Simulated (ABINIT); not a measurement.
Runs of ABINIT 10.8.3 (patched build) on Li2O. The structure is cubic, space group Fm-3m (No. 225). Conventional cell: a = 4.654 Å, b = 4.654 Å, c = 4.654 Å, α = 90.00°, β = 90.00°, γ = 90.00°. O (site symmetry m-3m) is surrounded by 8 Li at 2.02 Å. Around Li (site symmetry -43m) lie 4 O at 2.02 Å. The cell comes from a database or a generator and needn't be the stable form of this composition.

```csv
task,level,potentials or basis,k mesh,cutoff (eV),smearing,fine-grid cutoff,most SCF steps,gap on the mesh (eV),pressure (GPa)
single point,HSE06,PseudoDojo NC SR PBE v0.4.1 standard,6 × 6 × 6,952,fixed,-,60,6.49,-
band structure,r2SCAN,JTH PAW PBE v2.0,10 × 10 × 10,762,fermi-dirac 0.05 eV,1360.57 eV,-,(a),(c)
band structure,TB-mBJ,JTH PAW LDA v2.0,10 × 10 × 10,762,fermi-dirac 0.05 eV,1360.57 eV,-,(b),-
band structure,LDA,JTH PAW LDA v2.0,10 × 10 × 10,626,fermi-dirac 0.05 eV,1224.51 eV,-,4.75,-8.0
band structure,PBEsol,JTH PAW PBE v2.0,10 × 10 × 10,626,fermi-dirac 0.05 eV,1224.51 eV,-,4.78,-4.0
```

Alike in all rows: no spin polarisation; cell as given.

Problem. Estimate the missing entries.

Solution. (a) 5.65; (b) 7.23; (c) -4.1.

Caveats: the PAW data sets were made with another functional, which shifts forces and pressure a little (some runs); Libxc's HSE differs a little from that of other programs (some runs); the potentials were made for another functional, which shifts forces and pressure (some runs); the constant c of TB-mBJ comes from the pseudo density here, which moves gaps by up to 0.3 eV between sets of potentials (some runs).

A k mesh can miss the band edges.

Runs at the PBE level aren't shown here.

Wall time of the runs with 3 atoms in the input: LDA band structure, 29 s on one thread; PBEsol band structure, 37 s on one thread; r2SCAN band structure, 2.1 min on one thread; TB-mBJ band structure, 4.2 min on one thread; HSE06 single point, 11 min on 8 MPI ranks. They ran on Arm Neoverse V2. Launch command of the longest: `mpirun --bind-to none -np 8 abinit run.abi > log 2>&1`. The times give a sense of scale, and aren't a controlled comparison. The hosts were shared with other jobs.
